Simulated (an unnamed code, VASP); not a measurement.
## TaC: VASP beside the unnamed code

```xyz
2
Lattice="0.0000 2.2230 2.2230 2.2230 0.0000 2.2230 2.2230 2.2230 0.0000" Properties=species:S:1:pos:R:3 pbc="T T T"
Ta    0.0000    0.0000    0.0000
C     2.2230    2.2230    2.2230
```

Alike in both runs: functional PBE; k mesh 10 × 10 × 10; occupations gaussian, width 0.02 eV; no spin polarisation.

|  | VASP | unnamed code |
| --- | --- | --- |
| version | VASP 6.6.1 | unnamed code |
| potentials or method | VASP PAW PBE potentials, release 64 (Ta_pv, C) | unnamed-code PAW |
| plane-wave cutoff (eV) | 520 | 420 |
| valence electrons in the cell | 15 | 17 |
| task | electron localisation function | single point |

```tsv
	VASP	unnamed code	unnamed code less VASP
gap on the k mesh at the Fermi level (eV)	none	none	-
pressure (GPa)	7.3	6.6	-0.74
```

A gap of «none» marks a metal or a gap that the smearing closes. The two sets of potentials don't hold the same shells in valence.

Caveats: the pressure holds a Pulay correction of +0.3 GPa for the finite cutoff (unnamed code). Spin-orbit coupling is left out, which matters for the levels of Ta.

How long it took:

- unnamed code: 0.45 s of wall time on 2 threads of an Intel Xeon 6975P-C (Granite Rapids), started by `dft run input.yaml --threads 2 --pin off --max-ram 5632MiB --backend cpu --events-out ev --progress --plain --runs-dir out`.

Each run was timed once on a shared host, so it is rough. A time includes anything else that the run computed. The unnamed code was a development build.
